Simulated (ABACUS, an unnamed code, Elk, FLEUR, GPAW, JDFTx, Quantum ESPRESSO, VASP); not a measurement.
MgSe: programs and potentials compared

```xyz
2
Lattice="0.0000 2.7255 2.7255 2.7255 0.0000 2.7255 2.7255 2.7255 0.0000" Properties=species:S:1:pos:R:3 pbc="T T T"
Se    2.7255    2.7255    2.7255
Mg    0.0000    0.0000    0.0000
```

Alike in all runs: task equation of state; functional PBE; k mesh 8 × 8 × 8; occupations fermi-dirac, width 0.05 eV; no spin polarisation; no spin-orbit coupling.

| program and potentials | plane-wave cutoff (eV) | notes | equilibrium volume (Å³/atom) | bulk modulus (GPa) |
| --- | --- | --- | --- | --- |
| JDFTx, PseudoDojo-SR-PBE-0.5-standard | 1170 | - | 20.91 | 60.8 |
| GPAW, GPAW PAW data sets (gpaw-data 1.2.1) | 800 | - | ? | ? |
| unnamed code, unnamed-code PAW (earlier soft set) | 420 | - | 20.89 | 60.6 |
| ABACUS, PseudoDojo NC SR 0.4.1 PBE standard, plane waves | 1184 | - | 20.91 | 60.6 |
| FLEUR, all-electron, FLAPW | - | - | 20.89 | 60.6 |
| unnamed code, all-electron LAPW, scalar-relativistic | - | - | 20.89 | 60.6 |
| Quantum ESPRESSO, SSSP 1.3 efficiency PBE | 748 | - | 20.83 | 61.2 |
| Elk, all-electron APW+lo, large basis | - | - | 20.89 | 60.6 |
| VASP, PBE PAW files Mg, Se, 520 eV | 520 | - | 20.85 | 61.2 |

Q: Estimate from the other rows what the run with GPAW, GPAW PAW data sets (gpaw-data 1.2.1) gave.

A: Equilibrium volume 20.88 Å³/atom; bulk modulus 60.9 GPa. The other rows, which needn't bracket it: equilibrium volume 20.83 to 20.91; bulk modulus 60.6 to 61.2.

Cost: PBE equation of state in the unnamed code (2 runs), 8.3 to 39 s each on one thread. The hosts were shared, so the times are rough. The unnamed code was a development build. Quantum ESPRESSO was version 7.5.
